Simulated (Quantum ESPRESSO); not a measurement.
RbH under changes of volume

One of the cells (27.503 Å³/atom); the others are scaled copies at fixed shape and fractional positions:

```
CELL_PARAMETERS angstrom
0.00000 3.01850 3.01850
3.01850 0.00000 3.01850
3.01850 3.01850 0.00000
ATOMIC_POSITIONS crystal
Rb 0.00000 0.00000 0.00000
H 0.50000 0.50000 0.50000
```

| Quantity | Value |
| --- | --- |
| Program | Quantum ESPRESSO 7.5 |
| Functional | PBE |
| Potentials or basis | SSSP 1.3 efficiency PBE |
| Cutoff | 816 eV |
| Density cutoff | 6531 eV |
| k mesh | 8 × 8 × 8 |
| Occupations | fermi-dirac, width 0.05 eV |
| Spin | no spin polarisation |

```csv
volume (Å³/atom),energy over the lowest point (meV/atom),pressure (GPa),gap on the mesh (eV)
25.852,?,?,?
26.402,2.28,0.6,2.90
26.953,0.70,0.3,2.91
27.503,0.00,0.1,2.92
28.053,0.11,-0.1,2.92
28.603,0.95,-0.3,2.93
29.153,2.45,-0.5,2.93
```

What does the run at 25.852 Å³/atom give?

Energy over the lowest point 4.84 meV/atom; pressure 0.9 GPa; gap on the mesh 2.89 eV.

Worked out: A Birch-Murnaghan fit of order 3 (a polynomial in V^(-2/3)) to the other rows has its minimum at 27.70 Å³/atom with B0 = V·E''(V) = 11.4 GPa and B' = 3.8. It gives 4.84 meV/atom at 25.852 Å³/atom, against the run's 4.84, and -dE/dV = 0.9 GPa, against 0.9. 

Energies are extrapolated to zero smearing.

A mesh can miss the band edges. Spin-orbit coupling on Rb is left out.

Timing: 7 timed runs behind this (PBE single point; inputs of 2 atoms) needed 11 to 16 s of wall time each (median 11 s), on one thread of Arm Neoverse V2. Launch command: `OMP_NUM_THREADS=1 pw.x -in pw.in > pw.out`. The hosts were shared, so the times are rough.
